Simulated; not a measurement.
# SrTl: further runs on the relaxed cell

The task here is to estimate one member of a computed series from the others.

Computed with an electronic-structure code (DFT PBE, scalar-relativistic, plane waves, PAW, unless a step's input says otherwise).

1 further run of the same task is left out (set aside as unsound or not needed).

### The starting structure

Symmetry: Pm-3m, No. 221, cubic system. The conventional cell has a = 4.112 Å, b = 4.112 Å, c = 4.112 Å, α = 90.00°, β = 90.00°, γ = 90.00°. Around Sr (site symmetry m-3m) lie 8 Tl at 3.56 Å. Tl (site symmetry m-3m) has 8 Sr at 3.56 Å as nearest neighbours.

Structure file:

```xyz
2
Lattice="4.1119 0.0000 0.0000 0.0000 4.1119 0.0000 0.0000 0.0000 4.1119" Properties=species:S:1:pos:R:3 pbc="T T T"
Sr    0.0000    0.0000    0.0000
Tl    2.0559    2.0559    2.0559
```

This cell was relaxed beforehand with the same method: volume 34.76 Å³/atom, gap on the mesh none (metal).

Set-up of the first run:

The input, input.yaml:

```yaml
crystal:
  lattice:
    - [4.1118858761, 0.0, 0.0]
    - [0.0, 4.1118858761, 0.0]
    - [0.0, 0.0, 4.1118858761]
  atoms:
    - { symbol: Sr, position: [0.0, 0.0, 0.0] }
    - { symbol: Tl, position: [0.5, 0.5, 0.5] }
basis:
  ecutwfc: 420
kpoints:
  mp_grid: { grid: [10, 10, 10] }
  band_path:
    path:
      - [[0.0, 0.0, 0.0], [0.0, 0.5, 0.0], [0.5, 0.5, 0.0], [0.0, 0.0, 0.0], [0.5, 0.5, 0.5], [0.0, 0.5, 0.0]]
      - [[0.5, 0.5, 0.5], [0.5, 0.5, 0.0]]
    npoints: 14
hamiltonian:
  xc: pbe
scf:
  occupations: { method: gaussian, width: 0.1 }
  n_extra_bands: 6
output:
  forces: true
  stress: true
  eigenvalues: true
  populations: true
  dos: { projected: true, de: 0.02, nscf_kmesh: { grid: [15, 15, 15] } }
  bader: true
  write_density: true
  write_potential: true
  elf: true
  volumetric_format: npy
```

Run with:

```bash
$ dft run input.yaml --threads 1 --pin off --max-ram 2560MiB --backend cpu --events-out ev --progress --plain --runs-dir out
```

Steps of the session up to this table: Electronic structure at the relaxed geometry; Relaxing with PBEsol; Relaxing with LDA; The cell under PBE+D3(BJ).

One table of the session follows, with a row left open; its other results are not shown here.

It belongs to the step «One structure, several functionals». 

| functional | a (Å) | b (Å) | c (Å) | volume (Å³/atom) |
| --- | --- | --- | --- | --- |
| PBE | 4.112 | 4.112 | 4.112 | 34.76 |
| PBEsol | ? | ? | ? | ? |
| LDA | 3.955 | 3.955 | 3.955 | 30.94 |
| PBE+D3(BJ) | 4.041 | 4.041 | 4.041 | 33.00 |

Estimate the missing values for PBEsol.

As computed: a (Å): 4.022; b (Å): 4.022; c (Å): 4.022; volume (Å³/atom): 32.53. In the column «a (Å)» it lies between LDA (3.955) and PBE+D3(BJ) (4.041).

Caveats from the session: The projections leave out shells that the potentials don't hold, such as empty d states.

Wall times with 2 atoms in the input, where recorded: LDA cell relaxation, 20 s; PBE+D3(BJ) cell relaxation, 21 s; PBEsol cell relaxation, 21 s; PBE cell relaxation, 23 s; PBE single point, 24 s; PBE single point with spin-orbit coupling, 51 s. They ran on one thread of AMD EPYC 7R43 (Zen 3), where recorded. This isn't a like-for-like benchmark. Some hosts were shared with other jobs. The program was a development build.
